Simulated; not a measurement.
BP (P6_3mc) from a database structure (r2SCAN geometry), in the program:

```
B P
1.0
     3.19082    0.00000    0.00000
    -1.59541    2.76333    0.00000
     0.00000    0.00000    5.29537
B P
2 2
Direct
  0.66667 0.33333 0.50043
  0.33333 0.66667 0.00043
  0.66667 0.33333 0.87457
  0.33333 0.66667 0.37457
```

G0W0@r2SCAN with 175 empty bands, a screening cutoff of 140 eV and a 6×6×4 mesh (PAW, contour deformation) gives 1.728 eV over the mesh points, from an r2SCAN gap of 1.190 eV; it sums over 183 bands with 161 plane waves in the screening and a wave cutoff of 500 eV. G0W0 values are finite-basis, finite-mesh values. Spin-unpolarised throughout; all numbers are computed.

(1) Estimate the gap with starting point HSE06.

(2) Another run gave a Kohn-Sham gap of 1.190 eV and a G0W0 gap of 1.543 eV, summing over 83 bands with 73 plane waves in the screening and a wave cutoff of 500 eV. What was changed?

(3) Another run gave a Kohn-Sham gap of 1.190 eV and a G0W0 gap of 1.805 eV, summing over 330 bands with 313 plane waves in the screening and a wave cutoff of 500 eV. What was changed?

Results:

(1) 1.897 eV (+0.169 eV), from a Kohn-Sham gap of 1.701 eV.

(2) Empty bands 75, screening cutoff 80 eV. The counts of bands and plane waves show it.

(3) Empty bands 322, screening cutoff 210 eV. The counts of bands and plane waves show it.

Timing: 4 timed runs behind this (inputs of 4 atoms) took 27 s to 6.8 min of wall time each, on 2 threads of Arm Neoverse V2. Launch command: `dft run input.yaml --threads 2 --pin off --max-ram 3686MiB --backend cpu --events-out ev --progress --plain --runs-dir out`. The hosts were shared, and the program was a development build.
